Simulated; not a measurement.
# SnP: relaxation and properties, part 2 of 2

This session takes SnP and sets out to find the equilibrium cell, compute bands, density of states and charges and compare with the cell as listed.

DFT PBE, scalar-relativistic, plane waves, PAW.

## (4) Bands, states and charges

Contents of input.yaml:

```yaml
crystal:
  lattice:
    - [-1.932882095, 1.932882095, 3.0529956331]
    - [1.932882095, -1.932882095, 3.0529956331]
    - [1.932882095, 1.932882095, -3.0529956331]
  atoms:
    - { symbol: Sn, position: [0.0017694718, 0.0017694718, 0.0] }
    - { symbol: P, position: [0.5702315282, 0.5702315282, 0.0] }
basis:
  ecutwfc: 420
kpoints:
  mp_grid: { grid: [16, 16, 16] }
  band_path:
    path:
      - [[0.0, 0.0, 0.0], [0.0, 0.0, 0.5], [0.25, 0.25, 0.25], [0.0, 0.5, 0.0], [0.0, 0.0, 0.0], [0.5, 0.5, -0.5], [0.35020707, 0.64979293, -0.35020707]]
      - [[-0.35020707, 0.35020707, 0.35020707], [0.0, 0.0, 0.0]]
      - [[0.0, 0.0, 0.5], [-0.20041414, 0.20041414, 0.5]]
      - [[0.5, 0.5, -0.20041414], [0.5, 0.5, -0.5]]
    npoints: 14
hamiltonian:
  xc: pbe
scf:
  occupations: { method: gaussian, width: 0.1 }
  n_extra_bands: 6
output:
  forces: true
  stress: true
  eigenvalues: true
  populations: true
  dos: { projected: true, de: 0.02, nscf_kmesh: { grid: [24, 24, 24] } }
  bader: true
  write_density: true
  write_potential: true
  elf: true
  volumetric_format: npy
```

On the command line:

```
> dft run input.yaml --threads 1 --pin off --max-ram 2560MiB --backend cpu --events-out ev --progress --plain --runs-dir out
```

What it wrote:

```text
Warning: RAYON_NUM_THREADS=1 ignored (pool sized by the plan → 1); use --threads N
scf.n_extra_bands = 6 over 10 filled bands (N_el = 19.0): the run solves 16 bands
[... 9 set-up lines as earlier in the session ...]
Crystal: 2 atoms, lattice volume = 45.624 Å³
Basis set: ecut = 420 eV, 919 PW (Γ), exchange–correlation on 60×60×60 points (8 copies of the dense FFT grid, shifted against one another)
Bands: 16, of which v1, the nominal top of the filled ones, is band 10 counted from 1 (9 counted from 0)
[... 2 set-up lines as earlier in the session ...]
k-points: 349 of 4096 (time reversal used)
[... 8 set-up lines as earlier in the session ...]
SCF iter   1: F=—  HF=-6779.938868 eV  |F-HF|=—  |Δ(HF+E_count)|=         —  Δρ=1.66e-3  dr2=1.16e-3  ethr=1.77e-3  ⟨swp⟩=5.9  Hψ=34037  notcnv=0  defer=15
preconditioner: auto → Kerker (q_TF=auto, 2.358 Å⁻¹)  [metal: Δε(μ)=0.030 eV  Ē_g=19.890 eV  σ=0.100 eV  W_gap=0.17  n_scr=14 (ndim 8)  ℏωp=24.0 eV  f_vac=0.000  D(μ)=0.53/eV (n_scr^D=0)]
SCF iter   2: F=—  HF=-6779.938274 eV  |F-HF|=—  |Δ(HF+E_count)|=   5.95e-4  Δρ=8.79e-4  dr2=3.22e-4  ethr=6.08e-6  ⟨swp⟩=2.3  Hψ=11923  notcnv=0  defer=31
SCF iter   3: F=—  HF=-6779.938245 eV  |F-HF|=—  |Δ(HF+E_count)|=   2.88e-5  Δρ=4.06e-4  dr2=7.24e-5  ethr=1.69e-6  ⟨swp⟩=2.0  Hψ=8197  notcnv=0  defer=31
SCF iter   4: F=—  HF=-6779.938258 eV  |F-HF|=—  |Δ(HF+E_count)|=   1.28e-5  Δρ=1.19e-4  dr2=4.58e-6  ethr=3.81e-7  ⟨swp⟩=2.6  Hψ=7497  notcnv=0  defer=31
SCF iter   5: F=—  HF=-6779.938257 eV  |F-HF|=—  |Δ(HF+E_count)|=   8.88e-7  Δρ=2.04e-5  dr2=1.75e-7  ethr=2.41e-8  ⟨swp⟩=2.0  Hψ=8154  notcnv=0  defer=31
SCF iter   6: F=-6779.938257 eV  HF=-6779.938257 eV  |F-HF|=2.02e-9  |Δ(HF+E_count)|=   6.92e-8  Δρ=5.36e-6  dr2=1.07e-8  ethr=5.26e-10  ⟨swp⟩=14.0  Hψ=42596  notcnv=0
SCF 1 converged in 6 iterations: F = -6779.938257 eV  dr2 = 1.07e-8
NSCF: frozen V_eff on 130 k-points
NSCF: frozen V_eff on 1063 k-points
SCF converged after 6 iterations
Free energy (F): -6779.938257 eV
Harris-Foulkes:  -6779.938257 eV  (|F-HF|=2.02e-9)
Internal energy: -6779.935608 eV  (E = F + TS)
E sigma→0 (E₀):  -6779.936932 eV
Entropy (-TS):   -0.002649 eV (-1.325 meV/atom)
Fermi energy:    9.492134 eV
--- Per-component energies (eV) ---
  E_band       = -83.807875
  E_kinetic    = 255.587649
  E_local      = -1010.200076  (includes V_loc(G=0)·N_el)
  E_nonlocal   = 1.798577
  E_hartree    = 594.503162
  E_xc         = -443.401240
  E_vxc        = -156.048377  (∫ρ·V_xc dr)
  E_paw        = -4706.430443  (= ΣΔE_a)
  E_vpaw       = -363.954702  (= ΣTr[D̂ρ^β])
  E_aug_tail   = 0.000003  (compensation charges beyond the density's cutoff)
  E_ewald      = -1471.793239
  E_smearing   = -0.002649  (= −TS)
  E_closure    = 0.000000  (closes the sum)
  Σ components = -6779.938257   (vs F -6779.938257, Δ=0.00e0)
--- Forces (eV/Å), atoms counted from 1 ---
  atom   1  Sn     0.00000000     0.00000000     0.00120106
  atom   2  P      0.00000000    -0.00000000    -0.00118095
  max |Σ_I F_I| component: 2.01e-5 eV/Å
--- Stress (GPa, compression-positive) ---
       -0.001857      -0.000000       0.000000
       -0.000000      -0.001857      -0.000000
        0.000000      -0.000000       0.011437
  P = ⅓ Tr σ = 0.0026 GPa (0.026 kbar)
--- Band table (eV; the first three rows and the last of 349) ---
  k-point 0: bands = ["-12.1021", "-12.0970", "-12.0851", "-12.0756", "-12.0756", "-3.4265", "7.3552", "7.9875", "7.9875", "8.4879", "13.2675", "14.1968", "14.1968", "14.7194", "17.0319", "17.4689"]
  k-point 1: bands = ["-12.1013", "-12.0948", "-12.0865", "-12.0763", "-12.0747", "-3.3573", "6.5439", "7.8522", "8.3663", "8.9237", "13.1788", "13.9474", "14.1406", "14.9566", "16.2883", "17.3292"]
  k-point 2: bands = ["-12.0997", "-12.0900", "-12.0888", "-12.0781", "-12.0721", "-3.1504", "5.6263", "7.4998", "8.0412", "10.1388", "12.8343", "13.4691", "13.5530", "15.3838", "15.9818", "17.6349"]
  k-point 348: bands = ["-12.1343", "-12.1068", "-12.0760", "-12.0468", "-12.0468", "-1.1942", "2.5565", "6.1334", "6.4166", "6.4166", "12.3921", "17.1509", "17.2310", "17.2310", "19.9019", "21.2576"]
--- Löwdin populations: 2 sites ---
  site symbol       q [e]
     0     Sn     13.6336
     1      P      5.2931
  spilling = 0.003856 (of n_electrons = 19.000000)
--- Bader charges: 2 sites ---
  site symbol  charge [e]  shift [e]
     0     Sn      0.8392     0.0005
     1      P     -0.8392     0.0005
  estimated error of the sums over rays = 3.6e-4 e
```

It took 48 s on 1 thread of Intel Xeon 6975P-C (Granite Rapids), shared host; peak memory 0.77 GiB.

Site by site:

```
atom  Löwdin electrons  Bader charge (e)  Bader volume (Å³)
 Sn1             13.63             +0.84               21.3
  P2              5.29             -0.84               24.3
```

From bands.tsv, the levels nearest the Fermi level at the path's corners, in eV from the Fermi level:

```tsv
point	band 7	band 8	band 9	band 10	band 11	band 12	band 13	band 14
Γ	-2.14	-1.50	-1.50	-1.00	3.77	4.71	4.71	5.23
X	-5.81	-5.65	-3.92	-2.79	1.95	6.11	8.42	9.16
P	-6.49	-5.04	-5.04	-0.53	2.53	4.59	4.59	9.94
N	-8.35	-1.91	-0.79	0.66	1.83	2.11	2.77	8.98
Γ	-2.14	-1.50	-1.50	-1.00	3.77	4.71	4.71	5.23
M	-6.94	-3.36	-3.08	-3.08	2.90	7.66	7.74	7.74
S	-7.73	-5.03	-2.18	-0.36	4.25	4.51	5.94	7.09
S0	-7.73	-5.03	-2.18	-0.36	4.25	4.51	5.94	7.09
Γ	-2.14	-1.50	-1.50	-1.00	3.77	4.71	4.71	5.23
X	-5.81	-5.65	-3.92	-2.79	1.95	6.11	8.42	9.16
R	-7.29	-5.11	-4.13	-0.14	3.49	5.11	6.78	7.30
G	-7.29	-5.11	-4.13	-0.14	3.49	5.11	6.78	7.30
M	-6.94	-3.36	-3.08	-3.08	2.90	7.66	7.74	7.74
```

States per cell in windows of 1 eV, from dos.tsv and pdos.tsv (zero at the Fermi level):

```csv
from,to,total,Sn 5s,Sn 5p,P 3s,P 3p
-8,-7,0.88,0.46,0.05,0.07,0.30
-7,-6,0.65,0.29,0.05,0.11,0.20
-6,-5,0.36,0.09,0.07,0.06,0.14
-5,-4,0.79,0.06,0.28,0.04,0.40
-4,-3,1.09,0.06,0.36,0.04,0.62
-3,-2,1.32,0.05,0.38,0.03,0.84
-2,-1,1.17,0.07,0.27,0.03,0.78
-1,0,0.63,0.12,0.18,0.03,0.29
0,1,0.78,0.17,0.21,0.06,0.31
1,2,0.56,0.06,0.25,0.05,0.15
2,3,1.34,0.04,0.73,0.11,0.25
3,4,1.36,0.06,0.61,0.06,0.33
4,5,1.50,0.05,0.65,0.04,0.37
5,6,1.12,0.02,0.41,0.02,0.28
```

A further 12 or so states lie below the table's range.

The maps below are laid out on this run's own conventional cell (a, b, c = 3.866, 3.866, 6.106 Å).

Density in a lattice plane of the grid's cell (edges 3.87 and 6.11 Å, at 0.000 of the third edge), which holds Sn and P.

Ten even steps from '0' (0.03 e/Å³) to '9' (16.62 e/Å³):
```
6420000000000024
1100000000000001
0000000000000000
0000000000000000
0000000000000000
0000000000000000
0000000000000000
0000000000000000
0000000000000000
0000000000000000
0000000000000000
0000000000000000
0000000000000000
0000000000000000
0000000000000000
0000000000000000
0000000000000000
2100000000000001
6420000000000024
9731000000000137
```
Columns run along the first of these edges and rows up along the second, over one cell in 16 and 20 even steps from the bottom left corner. Atoms in the plane (fractional): Sn at (0.00, 0.00), P at (0.00, 0.57).

ELF in the same plane.

Values, 12 rows by 8 columns:
```
0.09 0.23 0.28 0.16 0.06 0.16 0.28 0.23
0.33 0.33 0.27 0.09 0.03 0.09 0.27 0.33
0.85 0.76 0.45 0.11 0.03 0.11 0.45 0.76
0.67 0.77 0.66 0.22 0.06 0.22 0.66 0.76
0.01 0.33 0.76 0.33 0.09 0.33 0.76 0.33
0.22 0.71 0.78 0.32 0.10 0.32 0.78 0.71
0.83 0.79 0.57 0.17 0.06 0.17 0.57 0.79
0.40 0.31 0.14 0.05 0.03 0.05 0.14 0.31
0.23 0.19 0.10 0.04 0.03 0.04 0.10 0.19
0.37 0.35 0.31 0.12 0.06 0.12 0.31 0.35
0.08 0.23 0.31 0.21 0.09 0.21 0.31 0.23
0.00 0.07 0.31 0.22 0.10 0.22 0.31 0.07
```
Columns run along the first of these edges and rows up along the second, over one cell in 8 and 12 even steps from the bottom left corner. Atoms in the plane (fractional): Sn at (0.00, 0.00), P at (0.00, 0.57).

Both are smooth fields of the valence electrons: close to the nuclei they are not physical.

Maxima of ELF outside the ion cores: 0.89 on the P–Sn line, 0.9 Å from P; 0.86 in the shell around P, 0.9 Å from P.

## (5) Back to the database's cell

Contents of input.yaml:

```yaml
crystal:
  lattice:
    - [-1.9203422812, 1.9203422812, 3.0350411077]
    - [1.9203422812, -1.9203422812, 3.0350411077]
    - [1.9203422812, 1.9203422812, -3.0350411077]
  atoms:
    - { symbol: Sn, position: [0.0006089, 0.0006089, 0.0] }
    - { symbol: P, position: [0.5713921, 0.5713921, 0.0] }
basis:
  ecutwfc: 420
kpoints:
  mp_grid: { grid: [16, 16, 16] }
hamiltonian:
  xc: pbe
scf:
  occupations: { method: gaussian, width: 0.1 }
output:
  forces: true
  stress: true
  eigenvalues: true
  populations: true
```

On the command line:

```
> dft run input.yaml --threads 1 --pin off --max-ram 2560MiB --backend cpu --events-out ev --progress --plain --runs-dir out
```

What it wrote:

```text
[... 31 lines left out ...]
SCF 1 converged in 6 iterations: F = -6779.933494 eV  dr2 = 1.46e-8
SCF converged after 6 iterations
Free energy (F): -6779.933494 eV
Harris-Foulkes:  -6779.933494 eV  (|F-HF|=8.36e-9)
Internal energy: -6779.930952 eV  (E = F + TS)
E sigma→0 (E₀):  -6779.932223 eV
Entropy (-TS):   -0.002542 eV (-1.271 meV/atom)
Fermi energy:    9.795839 eV
--- Per-component energies (eV) ---
  E_band       = -79.283690
  E_kinetic    = 256.288076
  E_local      = -997.276530  (includes V_loc(G=0)·N_el)
  E_nonlocal   = 1.900254
  E_hartree    = 590.194965
  E_xc         = -443.678393
  E_vxc        = -156.431936  (∫ρ·V_xc dr)
  E_paw        = -4706.570318  (= ΣΔE_a)
  E_vpaw       = -364.157439  (= ΣTr[D̂ρ^β])
  E_aug_tail   = 0.000003  (compensation charges beyond the density's cutoff)
  E_ewald      = -1480.789009
  E_smearing   = -0.002542  (= −TS)
  E_closure    = -0.000000  (closes the sum)
  Σ components = -6779.933494   (vs F -6779.933494, Δ=0.00e0)
--- Forces (eV/Å), atoms counted from 1 ---
  atom   1  Sn    -0.00000000     0.00000000     0.12184267
  atom   2  P      0.00000000    -0.00000000    -0.12182391
  max |Σ_I F_I| component: 1.88e-5 eV/Å
--- Stress (GPa, compression-positive) ---
        1.412284      -0.000000       0.000000
       -0.000000       1.412284      -0.000000
        0.000000      -0.000000       1.668489
  P = ⅓ Tr σ = 1.4977 GPa (14.977 kbar)
--- Band table (eV; the first three rows and the last of 349) ---
  k-point 0: bands = ["-11.8396", "-11.8329", "-11.8203", "-11.8096", "-11.8096", "-3.3100", "7.7709", "8.2447", "8.2447", "8.7092", "13.5859", "14.4410", "14.4410", "14.9714"]
  k-point 1: bands = ["-11.8388", "-11.8306", "-11.8218", "-11.8103", "-11.8086", "-3.2394", "6.8847", "8.1056", "8.5840", "9.2562", "13.4891", "14.1849", "14.4214", "15.2090"]
  k-point 2: bands = ["-11.8371", "-11.8257", "-11.8241", "-11.8123", "-11.8058", "-3.0286", "5.9450", "7.7441", "8.2494", "10.4929", "13.1396", "13.6894", "13.8909", "15.6546"]
  k-point 348: bands = ["-11.8751", "-11.8437", "-11.8104", "-11.7784", "-11.7784", "-0.9976", "2.6789", "6.4569", "6.6262", "6.6262", "12.6131", "17.5949", "17.6601", "17.6601"]
--- Löwdin populations: 2 sites ---
  site symbol       q [e]
     0     Sn     13.6348
     1      P      5.2896
  spilling = 0.003979 (of n_electrons = 19.000000)
```

Wall time 12 s (1 thread of Intel Xeon 6975P-C (Granite Rapids), shared host); peak memory 0.59 GiB.

Per atom:

```
atom  Löwdin electrons
 Sn1             13.63
  P2              5.29
```

## (6) The listed cell with its atoms relaxed

Edit input.yaml of step 5 so:

```diff
@@ -20,2 +20,5 @@
   eigenvalues: true
-  populations: true
+relax:
+  adjacent_minimum: "off"
+  f_tol: 0.01
+  max_steps: 40
```

On the command line:

```
> dft run input.yaml --threads 1 --pin off --max-ram 2560MiB --backend cpu --events-out ev --progress --plain --runs-dir out
```

What it wrote:

```text
Warning: output.stress: scf.convergence.dr2_threshold = 1e-7 eV (the SCF's general default) is looser than the 2e-10 eV advised for a printed stress (1e-10 eV for each atom of the cell: 2). What an SCF threshold leaves in a stress goes as its square root, and in the free energy as the threshold itself, and one threshold admits the most on a small cell: of the crystals measured, under no hybrid functional and no lock of the moments, on runs that ended without the residual-converged pass, on stresses that held no estimate of that error, the worst erred by over 100 MPa in a component at 1e-7 eV an atom and by under 5 at 1e-10. Every solve of this run answers to scf.convergence.dr2_threshold, and the tensor of one is reported: a single SCF on the reported geometry and on this run's grids (its basis.xc_grid and basis.ecutrho_ratio typed), with scf.convergence.dr2_threshold at 2e-10 eV or tighter, prints it and tightens no other solve. Else set scf.convergence.dr2_threshold to 2e-10 eV or tighter. The threshold is an SCF's pass mark: one that does not reach it within its budget of iterations ends unconverged, or closes short of it on a stop that the run arms, and scf.convergence.dr2_threshold's page says what that costs each kind of run
Warning: RAYON_NUM_THREADS=1 ignored (pool sized by the plan → 1); use --threads N
[... 9 set-up lines as earlier in the session ...]
Crystal: 2 atoms, lattice volume = 44.769 Å³
Basis set: ecut = 420 eV, 871 PW (Γ), exchange–correlation on 60×60×60 points (8 copies of the dense FFT grid, shifted against one another)
Bands: 14, of which v1, the nominal top of the filled ones, is band 10 counted from 1 (9 counted from 0)
[... 2 set-up lines as earlier in the session ...]
k-points: 349 of 4096 (time reversal used)
[... 8 set-up lines as earlier in the session ...]
SCF iter   1: F=—  HF=-6779.934081 eV  |F-HF|=—  |Δ(HF+E_count)|=         —  Δρ=1.61e-3  dr2=1.02e-3  ethr=1.77e-3  ⟨swp⟩=5.8  Hψ=30138  notcnv=0
preconditioner: auto → Kerker (q_TF=auto, 2.365 Å⁻¹)  [metal: Δε(μ)=0.052 eV  Ē_g=18.342 eV  σ=0.100 eV  W_gap=0.29  n_scr=14 (ndim 8)  ℏωp=24.2 eV  f_vac=0.000  D(μ)=0.51/eV (n_scr^D=0)]
SCF iter   2: F=—  HF=-6779.933491 eV  |F-HF|=—  |Δ(HF+E_count)|=   5.89e-4  Δρ=8.66e-4  dr2=2.96e-4  ethr=5.35e-6  ⟨swp⟩=2.5  Hψ=11311  notcnv=0  defer=4
SCF iter   3: F=—  HF=-6779.933483 eV  |F-HF|=—  |Δ(HF+E_count)|=   8.59e-6  Δρ=3.59e-4  dr2=5.25e-5  ethr=1.56e-6  ⟨swp⟩=2.6  Hψ=8386  notcnv=0  defer=4
SCF iter   4: F=—  HF=-6779.933495 eV  |F-HF|=—  |Δ(HF+E_count)|=   1.23e-5  Δρ=1.30e-4  dr2=5.38e-6  ethr=2.76e-7  ⟨swp⟩=2.0  Hψ=5927  notcnv=0  defer=4
iter 5 did not close the SCF: its close was put off for the readings that it lacked (scf_convergence_deferred on its scf_iter line)
SCF iter   5: F=-6779.933494 eV  HF=-6779.933494 eV  |F-HF|=5.88e-8  |Δ(HF+E_count)|=   1.47e-6  Δρ=1.66e-5  dr2=1.30e-7  ethr=2.83e-8  ⟨swp⟩=2.0  Hψ=8151  notcnv=0  defer=4
SCF iter   6: F=-6779.933494 eV  HF=-6779.933494 eV  |F-HF|=8.31e-9  |Δ(HF+E_count)|=   7.69e-8  Δρ=7.09e-6  dr2=1.45e-8  ethr=6.84e-10  ⟨swp⟩=4.5  Hψ=23646  notcnv=0
SCF 1 converged in 6 iterations: F = -6779.933494 eV  dr2 = 1.45e-8
relax step   1: F+E_penalty+E_count = -6779.93349372 eV  Δ(F+E_penalty+E_count) = +0.000e0 eV  max|allowed force component| = 1.218e-1 eV/Å  Δτ_max = 0.0000 Å  (6 SCF iters, dr2 threshold 2.50e-6 eV, accepted)
[... 2 set-up lines as earlier in the session ...]
iter 1 solved again at ethr=1.29e-6 eV; its pass at ethr=3.10e-3 eV (dr2=2.45e-4 eV) is discarded
SCF iter   1: F=—  HF=-6779.934813 eV  |F-HF|=—  |Δ(HF+E_count)|=         —  Δρ=8.74e-4  dr2=2.56e-4  ethr=1.29e-6  ⟨swp⟩=2.9  Hψ=22116  notcnv=0  defer=118
preconditioner: auto → Kerker (q_TF=auto, 2.365 Å⁻¹)  [metal: Δε(μ)=0.035 eV  Ē_g=18.325 eV  σ=0.100 eV  W_gap=0.20  n_scr=14 (ndim 8)  ℏωp=24.2 eV  f_vac=0.000  D(μ)=0.51/eV (n_scr^D=0)]
SCF iter   2: F=—  HF=-6779.934783 eV  |F-HF|=—  |Δ(HF+E_count)|=   3.07e-5  Δρ=5.25e-4  dr2=1.10e-4  ethr=1.29e-6  ⟨swp⟩=1.1  Hψ=4785  notcnv=0  defer=118
SCF iter   3: F=—  HF=-6779.934764 eV  |F-HF|=—  |Δ(HF+E_count)|=   1.84e-5  Δρ=6.97e-5  dr2=3.03e-6  ethr=5.80e-7  ⟨swp⟩=2.0  Hψ=6371  notcnv=0  defer=118
SCF iter   4: F=-6779.934765 eV  HF=-6779.934765 eV  |F-HF|=1.45e-7  |Δ(HF+E_count)|=   3.75e-7  Δρ=2.67e-5  dr2=3.31e-7  ethr=4.88e-9  ⟨swp⟩=9.1  Hψ=25399  notcnv=0
SCF 2 converged in 4 iterations: F = -6779.934765 eV  dr2 = 3.31e-7
relax step   2: F+E_penalty+E_count = -6779.93476483 eV  Δ(F+E_penalty+E_count) = -1.271e-3 eV  max|allowed force component| = 2.573e-2 eV/Å  Δτ_max = 0.0138 Å  (4 SCF iters, dr2 threshold 9.28e-7 eV, accepted)
SCF iter   1: F=—  HF=-6779.934833 eV  |F-HF|=—  |Δ(HF+E_count)|=         —  Δρ=1.70e-4  dr2=8.27e-6  ethr=4.61e-7  ⟨swp⟩=3.4  Hψ=15942  notcnv=0  defer=113
preconditioner: auto → Kerker (q_TF=auto, 2.365 Å⁻¹)  [metal: Δε(μ)=0.038 eV  Ē_g=18.330 eV  σ=0.100 eV  W_gap=0.21  n_scr=14 (ndim 8)  ℏωp=24.2 eV  f_vac=0.000  D(μ)=0.51/eV (n_scr^D=0)]
SCF iter   2: F=—  HF=-6779.934832 eV  |F-HF|=—  |Δ(HF+E_count)|=   8.34e-7  Δρ=9.90e-5  dr2=3.24e-6  ethr=4.35e-8  ⟨swp⟩=1.2  Hψ=7783  notcnv=0  defer=112
SCF iter   3: F=-6779.934831 eV  HF=-6779.934831 eV  |F-HF|=1.56e-8  |Δ(HF+E_count)|=   4.74e-7  Δρ=1.20e-5  dr2=8.42e-8  ethr=5.26e-10  ⟨swp⟩=7.3  Hψ=27312  notcnv=0
SCF 3 converged in 3 iterations: F = -6779.934831 eV  dr2 = 8.42e-8
relax step   3: F+E_penalty+E_count = -6779.93483122 eV  Δ(F+E_penalty+E_count) = -6.639e-5 eV  max|allowed force component| = 2.335e-4 eV/Å  Δτ_max = 0.0025 Å  (3 SCF iters, accepted)
SCF converged after 3 iterations
Free energy (F): -6779.934831 eV
Harris-Foulkes:  -6779.934831 eV  (|F-HF|=1.56e-8)
Internal energy: -6779.932286 eV  (E = F + TS)
E sigma→0 (E₀):  -6779.933558 eV
Entropy (-TS):   -0.002546 eV (-1.273 meV/atom)
Fermi energy:    9.778772 eV
--- Per-component energies (eV) ---
  E_band       = -79.283491
  E_kinetic    = 256.203312
  E_local      = -996.309517  (includes V_loc(G=0)·N_el)
  E_nonlocal   = 1.882869
  E_hartree    = 589.727050
  E_xc         = -443.657555
  E_vxc        = -156.401740  (∫ρ·V_xc dr)
  E_paw        = -4706.538404  (= ΣΔE_a)
  E_vpaw       = -364.107281  (= ΣTr[D̂ρ^β])
  E_aug_tail   = 0.000003  (compensation charges beyond the density's cutoff)
  E_ewald      = -1481.240044
  E_smearing   = -0.002546  (= −TS)
  E_closure    = -0.000000  (closes the sum)
  Σ components = -6779.934831   (vs F -6779.934831, Δ=0.00e0)
--- Forces (eV/Å), atoms counted from 1 ---
  atom   1  Sn    -0.00000000     0.00000000    -0.00020341
  atom   2  P      0.00000000    -0.00000000     0.00026355
  max |Σ_I F_I| component: 6.01e-5 eV/Å
--- Stress (GPa, compression-positive) ---
        1.540338      -0.000000       0.000000
       -0.000000       1.540338      -0.000000
        0.000000      -0.000000       0.796023
  P = ⅓ Tr σ = 1.2922 GPa (12.922 kbar)
--- Band table (eV; the first three rows and the last of 349) ---
  k-point 0: bands = ["-11.8437", "-11.8370", "-11.8251", "-11.8151", "-11.8151", "-3.3004", "7.7629", "8.2202", "8.2202", "8.7606", "13.5698", "14.5346", "14.5346", "14.9615"]
  k-point 1: bands = ["-11.8429", "-11.8348", "-11.8266", "-11.8158", "-11.8141", "-3.2297", "6.8684", "8.0810", "8.6368", "9.2415", "13.4764", "14.2700", "14.4947", "15.2014"]
  k-point 2: bands = ["-11.8411", "-11.8306", "-11.8283", "-11.8178", "-11.8113", "-3.0184", "5.9272", "7.7191", "8.3046", "10.4862", "13.1464", "13.7700", "13.8638", "15.6360"]
  k-point 348: bands = ["-11.8790", "-11.8478", "-11.8154", "-11.7842", "-11.7842", "-1.0112", "2.7752", "6.3807", "6.6225", "6.6225", "12.6099", "17.5630", "17.6542", "17.6542"]
--- Relaxed structure (3 steps of the walk, 3 accepted, 0 SCFs on fresh bases) ---
  F+E_penalty+E_count = -6779.93483122 eV   max|allowed force component| = 2.335e-4 eV/Å
  atoms:
    - { symbol: Sn, position: [0.0024590972032256164, 0.002459097203225617, 5.681358991985907e-19] }
    - { symbol: P, position: [0.5695419027967744, 0.5695419027967744, -5.681358991985907e-19] }
```

Wall time 29 s (1 thread of Intel Xeon 6975P-C (Granite Rapids), shared host); peak memory 0.62 GiB.

Relaxation path:

```
step  energy from step 1 (eV/cell)  largest force component (eV/Å)
   1                        0.0000                          0.1218
   2                       -0.0013                          0.0257
   3                       -0.0013                          0.0002
```

Step 1 is the start.

## (7) Summary of results

What follows sums up all 2 parts. Changes of volume or cell count from the first structure of part 1.

| quantity | value |
| --- | --- |
| relaxed cell (conventional) | a = 3.866 Å, b = 3.866 Å, c = 6.106 Å, α = 90.00°, β = 90.00°, γ = 90.00° |
| space group (0.01 Å) | I4mm (No. 107) |
| volume | 22.81 Å³/atom |
| formation energy (elements from runs with the same settings, not shown) | -0.03 eV/atom |
| gap | none (metal) |
| states at the Fermi level | 0.55 per eV per cell |
| Bader charges | Sn +0.84, P -0.84 e |
| listed cell | 2.4 meV/atom above the relaxed cell, 1.5 GPa, gap none (metal) |
| listed cell, atoms relaxed | 1.7 meV/atom above the relaxed cell, 1.3 GPa, gap none (metal) |

The relaxed volume is 1.9 % larger than at the start. It comes out metallic. Of the projected weight within 0.25 eV of the Fermi level, the largest part is P 3p (38 %) and Sn 5p (33 %). Charge transfer between the atoms is moderate (Bader charges up to 0.8 e). 
